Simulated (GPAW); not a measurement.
Runs of GPAW 26.7.0 on CdSe (Cadmoselite). It takes space group P6_3mc (No. 186, hexagonal). The conventional cell has a = 4.300 Å, b = 4.300 Å, c = 7.020 Å, α = 90.00°, β = 90.00°, γ = 120.00°. Around Cd (site symmetry 3m) lie 4 Se at 2.61 to 2.70 Å. Around Se (site symmetry 3m) lie 4 Cd at 2.61 to 2.70 Å. 

```tsv
task	level	cell	k mesh	optimizer	fmax	max steps	band path	band points	gap on the mesh (eV)	pressure (GPa)	relaxed volume (Å³/atom)	largest force (eV/Å)
single point	PBEsol	atoms moved at random, drawn with an rms of 0.05 Å	7 × 7 × 4	-	-	-	-	-	0.54	0.0	-	0.49
relaxation of cell and atoms	PW91	relaxed	5 × 5 × 3	BFGS	0.01 eV/Å	40	-	-	0.51	0.0	29.51	-
relaxation of cell and atoms	PBEint	relaxed	5 × 5 × 3	BFGS	0.01 eV/Å	40	-	-	(b)	0.0	28.59	0.01
band structure	LDA	as given	5 × 5 × 3	-	-	-	GMKGALHA,LM,KH	60	0.42	(a)	-	(c)
relaxation of cell and atoms	PBEsol+D3	relaxed to 1 GPa	5 × 5 × 3	LBFGS	0.01 eV/Å	100	-	-	0.65	1.0	-	-
```

Alike in all rows: potentials or basis PAW data sets generated in the run's folder for this functional, pw; no spin polarisation; cutoff (eV) 600; smearing fermi-dirac 0.05 eV.

Task: Fill in the values left out.

Result: (a) -2.0; (b) 0.60; (c) 0.26.

Caveats: the real-space grid changes only in steps as the cell moves (some runs).

A k mesh can miss the band edges, and the runs leave out spin-orbit coupling on Cd, Se.

Runs at the PBE level aren't shown here.

Wall times with 4 atoms in the input: LDA band structure, 76 s; PBEsol single point, 92 s; PBEsol+D3 cell relaxation, 1.7 min; PBEint cell relaxation, 2.8 min; PW91 cell relaxation, 3.2 min. They ran on one thread of Intel Xeon 6975P-C (Granite Rapids) or Intel Xeon Platinum 8581C (Emerald Rapids). This isn't a like-for-like benchmark. The hosts were shared with other jobs.
